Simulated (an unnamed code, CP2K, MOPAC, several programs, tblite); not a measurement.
**Many methods on one cell: VAgP2Se6 (C2)**

A 10-atom cell of VAgP2Se6 started from a crystallographic database, relaxed with r2SCAN+rVV10 in the unnamed code, was computed with several methods. Space group C2 (No. 5), monoclinic; a = 6.273 Å, b = 11.243 Å, c = 6.824 Å, β = 106.5° in the conventional setting, 23.07 Å³ an atom. V has 6 Se at 2.41–2.64 Å; Ag has 6 Se at 2.80–2.87 Å; P has 3 Se at 2.19–2.27 Å and 1 P at 2.19 Å; Se has 1 P at 2.27 Å and 1 V at 2.41 Å and 1 Ag at 2.87 Å; Se has 1 P at 2.19 Å and 1 V at 2.64 Å and 1 Ag at 2.86 Å; Se has 1 P at 2.24 Å and 1 V at 2.55 Å and 1 Ag at 2.80 Å. (Simulation; spin polarisation is off.)

```xyz
10
Lattice="3.1364 -5.6216 0.0142 3.1364 5.6216 0.0142 -1.9700 0.0000 6.5336" Properties=species:S:1:pos:R:3 pbc="T T T"
V     3.1364   -2.1223    0.0142
Ag    3.1364    1.9392    0.0142
P    -0.0467   -0.0424    1.0955
P     4.3496   -0.0424    5.4665
Se    0.8079    1.9818    1.6847
Se    3.4950    1.9818    4.8773
Se    4.0976   -0.2398    1.5916
Se    0.2053   -0.2398    4.9704
Se    3.0844   -1.7958    4.8919
Se    1.2185   -1.7958    1.6702
```

Gaps and times are for a single point on this cell; volume and bulk modulus come from each method's own relaxation or energy curve at fixed shape, which is too stiff where a cell has free coordinates or axes. Times are rough, from shared hosts (Arm Neoverse V1), and each method has its own mesh and cell size. A double dagger marks a value from a curve with shape and coordinates held. PM6 (MOPAC): levels, charges or heat of formation failed a check of plausibility, so no values are given. A star marks a curve whose lowest point is an end point. PM6 (MOPAC), PM7 (MOPAC), GFN1-xTB (tblite) treat a cluster of cells at its zone centre, which samples few k points: where these miss a band edge, the gap comes out too large for that reason alone. Gaps from k meshes are read at a limited set of points (mesh, symmetry points, PBE's band edges), so each method's own least gap may be somewhat smaller. xTB and the PM methods were fitted mostly to molecules, and can miss a solid's gap by electronvolts. Minimal bases can be far off for gaps. Curves at held shape can't give the bulk modulus of a layered or molecular crystal, so none is listed. d marks a direct gap, i an indirect one (no mark: not told apart), a dash a value that wasn't computed or didn't pass its checks.

| method | kind | gap (eV) | own volume (Å³/atom) | bulk modulus (GPa) | atoms computed | processor time |
| --- | --- | --- | --- | --- | --- | --- |
| light PBE (260 eV, its own mesh) | light plane-wave | overlap 0.03 | – | – | 10 | 11 s |
| GFN1-xTB (tblite) | tight binding | 0.08 | 21.53‡ | – | 80 | – |
| PM7 (MOPAC) | semi-empirical | 5.23 | 25.28*‡ | – | 80 | – |
| PBE/SZV (CP2K) | small basis | 0.16 i | – | – | 10 | – |
| PBE/DZVP (CP2K) | small basis | overlap 0.04 | 24.11‡ | – | 10 | – |
| PM6 (MOPAC) | semi-empirical | – | – | – | 80 | – |
| PBE | semilocal | overlap 0.04 | – | – | 10 | 2.5 min |
| r2SCAN | semilocal | 0.13 i | – | – | 10 | 4.9 min |

Against r2SCAN (0.13 eV) and with closed or daggered gaps left aside, the nearest gap at the points sampled is that of PBE/SZV (CP2K) (+0.03 eV) and the farthest that of PM7 (MOPAC) (+5.10 eV). r2SCAN is only a yardstick of convenience: semilocal gaps usually lie below measured ones, which GLLB-SC and hybrids aim to mend.

Runs without a result: GFN2-xTB (tblite) (single point).

With PBE the bands overlap or touch, or nearly. Semilocal functionals can close a real gap, so this doesn't show a metal; small gaps of other methods may in turn close between the points read or with spin-orbit coupling, and the solid may be a semimetal.

The runs are scalar-relativistic, without spin-orbit coupling.
